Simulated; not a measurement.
## SnPt: the effect of functional

Crystal: SnPt.

```xyz
4
Lattice="4.1554 0.0000 0.0000 -2.0777 3.5987 0.0000 0.0000 0.0000 5.5121" Properties=species:S:1:pos:R:3 pbc="T T T"
Pt    0.0000    0.0000    2.7560
Pt    0.0000    0.0000    0.0000
Sn    2.0777    1.1996    4.1341
Sn    0.0000    2.3991    1.3780
```

The cell isn't the ideal one: volume scaled by 1.04.

Alike in all runs:

* Program: an electronic-structure code
* Task: single point
* Potentials or basis: built-in PAW
* k mesh: 8 × 8 × 5
* Occupations: fermi-dirac, width 0.05 eV
* Spin: no spin polarisation

```csv
functional,cutoff,pressure (GPa)
LDA,420 eV (not typed: the program's choice for these potentials),-7.0
PBEsol,420 eV (not typed: the program's choice for these potentials),-4.0
r2SCAN,500 eV (not typed: the program's choice for these potentials),?
```

Problem. What does the run with functional r2SCAN give?

Solution. Pressure -2.2 GPa.

Caveats: the PAW data sets come from PBE, with cores solved anew for the run's functional, which leaves a small shift of forces and pressure.

Wall times with 4 atoms in the input: LDA single point, 3.6 s; PBEsol single point, 3.7 s; r2SCAN single point, 12 s. They ran on one thread of Intel Xeon at 2.3 GHz. The times give a sense of scale, and aren't a controlled comparison. The hosts were shared with other jobs. The program was a development build.
